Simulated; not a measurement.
**Cd₂SeS: what changed settings do**

All trials start from this input:

```yaml
crystal:
  lattice:
    - [4.2976524075, 0.0, 0.0]
    - [-2.1488262038, 3.7218761616, 0.0]
    - [0.0, 0.0, 7.0078730001]
  atoms:
    - { symbol: Cd, position: [0.0, 0.0, 0.490227] }
    - { symbol: Cd, position: [0.33333333, 0.66666667, 0.009644] }
    - { symbol: Se, position: [0.33333333, 0.66666667, 0.625746] }
    - { symbol: S, position: [0.0, 0.0, 0.122382] }
basis:
  ecutwfc: 420
kpoints:
  mp_grid: { grid: [6, 6, 2] }
hamiltonian:
  xc: pbe
scf:
  occupations: { method: gaussian, width: 0.1 }
output:
  forces: true
  stress: true
  eigenvalues: true
```

Command:

```bash
dft run input.yaml --threads 1 --pin off --max-ram 1331MiB --backend cpu --events-out ev --progress --plain --runs-dir out
```

The run converges in 7 SCF iterations on 14 irreducible k-points: pressure -0.31 GPa, largest force 0.043 eV/Å, gap on the sampled k-points 0.68 eV.

These settings were drawn at random to show what each does; none of the numbers is a converged property of the crystal. Each trial's input is given as a difference from the reference's; energies are extrapolated to zero smearing where there is one, and pressure is positive in compression.

**Question.** Trial 1:

```diff
+magnetization:
+  spin_polarized: true
+  initial_magnetization: 6.0
+  spin_locking: { lock_magnetization: hard }
```

What happens?

**Answer.** The run converges in 13 SCF iterations on 14 irreducible k-points: energy 3.40 eV per atom above the reference, pressure 13.47 GPa, largest force 0.494 eV/Å, no gap, cell moment 6.00 μB. It warns that the SCF threshold is loose for the stress.

**Question.** Trial 2:

```diff
 hamiltonian:
+  dispersion: d3bjatm
```

What does the program give?

**Answer.** The run converges in 7 SCF iterations on 14 irreducible k-points: pressure -2.04 GPa, largest force 0.044 eV/Å, gap on the sampled k-points 0.68 eV.

**Question.** Trial 3:

```diff
 basis:
-  ecutwfc: 420
+  ecutwfc: 210
+  precision: f64
 kpoints:
-  mp_grid: { grid: [6, 6, 2] }
+  mp_grid: { kspacing: 1.4 }
+  band_path: { path: [VBM, CBM], npoints: 5 }
 hamiltonian:
+  dispersion: d3bj
 scf:
-  occupations: { method: gaussian, width: 0.1 }
+  occupations: { method: fermi_dirac }
+  n_extra_bands: 30
```

What does the program give?

**Answer.** The run converges in 9 SCF iterations on 2 irreducible k-points: pressure -0.73 GPa (unreliable at so low a cutoff), largest force 0.499 eV/Å (unreliable too). It warns that the cutoff lies under the recommended one, 420 eV for these potentials.

**Question.** Trial 4:

```diff
 basis:
-  ecutwfc: 420
+  ecutwfc: 180
```

What does the program give?

**Answer.** The run converges in 9 SCF iterations on 14 irreducible k-points: energy 15.38 eV per atom above the reference, pressure -1.10 GPa (unreliable at so low a cutoff), largest force 0.114 eV/Å (unreliable too), gap on the sampled k-points 0.59 eV. It warns that the cutoff lies under the recommended one, 420 eV for these potentials.

**Question.** Trial 5:

```diff
 basis:
-  ecutwfc: 420
+  ecutwfc: "9 Ha"
+  ecutrho_ratio: 3
 scf:
+  convergence: { dr2_threshold: "1e-7 eV" }
```

What does the program give?

**Answer.** The run converges in 8 SCF iterations on 14 irreducible k-points: energy 1.15 eV per atom above the reference, pressure 0.04 GPa (unreliable at so low a cutoff), largest force 0.023 eV/Å (unreliable too), gap on the sampled k-points 0.71 eV. It warns that the cutoff lies under the recommended one, 420 eV for these potentials; that the SCF threshold is loose for the stress.

**Question.** Trial 6:

```diff
 hamiltonian:
-  xc: pbe
+  xc: revpbe
+  hubbard:
+    sites: [{ species: Cd, l: d, u_eff: 7.3 }]
+    projectors: ortho-atomic
 scf:
-  occupations: { method: gaussian, width: 0.1 }
+  occupations: { method: cold }
```

What happens?

**Answer.** The run converges in 9 SCF iterations on 14 irreducible k-points: pressure 1.55 GPa, largest force 0.042 eV/Å, gap on the sampled k-points 0.97 eV. Under a U the state reached may not be the lowest. Forces of revPBE on these PAW sets can be off by 10 %.

Wall time of the runs with 4 atoms in the input: PBE single point (4 runs), 1.5 to 11 s each; PBE+D3(BJ)+ATM single point, 3.5 s; revPBE+U single point, 4.5 s; PBE+D3(BJ) single point, 26 s. They ran on one thread (processor not recorded). This isn't a like-for-like benchmark. The program was a development build.
